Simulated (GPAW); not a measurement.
The system is CrB2.

```xyz
3
Lattice="2.9700 0.0000 0.0000 -1.4850 2.5721 0.0000 0.0000 0.0000 3.0700" Properties=species:S:1:pos:R:3 pbc="T T T"
Cr    0.0000    0.0000    0.0000
B     1.4850    0.8574    1.5350
B     0.0000    1.7147    1.5350
```

```yaml
Program: GPAW 26.7.0
Task: relaxation of cell and atoms
Functional: PBEsol
Dispersion: D3(BJ)+ATM
Potentials_or_basis: PAW data sets generated in the run's folder for this functional
Cutoff: 800 eV
Basis: pw
k_mesh: 7 × 7 × 6
Occupations: fermi-dirac, width 0.05 eV
Spin: collinear spin, ferromagnetic start
Starting_moments: "[3.0, 0.0, 0.0] μB"
```

At the start: pressure -13.8 GPa; volume 7.82 Å³/atom.

**Question.** How do energy, volume and symmetry change on relaxing?

**Answer.** Over 8 steps the energy falls by 20.9 meV/atom and the volume is 7.37 Å³/atom (-5.8 %); space group P6/mmm (No. 191, to 0.05 Å); moment 0.88 μB per cell.

The path:
```csv
step,energy change (eV),largest force (eV/Å),pressure (GPa),volume (Å³)
1,0.0000,0.0000,-13.82,23.45
2,-0.0178,0.0000,-11.66,23.23
3,-0.0602,0.0000,1.26,22.07
4,-0.0610,0.0000,0.48,22.12
5,-0.0625,0.0000,-0.75,22.19
6,-0.0631,0.0000,-0.95,22.18
7,-0.0630,0.0000,-0.41,22.13
8,-0.0628,0.0000,-0.06,22.10
```

Final structure:
```yaml
crystal:
  lattice:
    - [2.94083, 0.00000, 0.00000]
    - [-1.47041, 2.54683, 0.00000]
    - [0.00000, 0.00000, 2.95006]
  atoms:
    - { symbol: Cr, position: [0.00000, 0.00000, 0.00000] }
    - { symbol: B, position: [0.66667, 0.33333, 0.50000] }
    - { symbol: B, position: [0.33333, 0.66667, 0.50000] }
```

Caveat: each step starts from the last one's moments, so a moment once lost doesn't come back; the real-space grid changes only in steps as the cell moves; a cell with one magnetic atom can't hold antiferromagnetic order, which such compounds often take; pairwise dispersion overbinds metals, which lowers pressure and volume.

Cost: the GPAW run behind this (3 atoms in its input) needed 2.6 min of wall time on one thread of Arm Neoverse V2. The host was shared with other jobs.
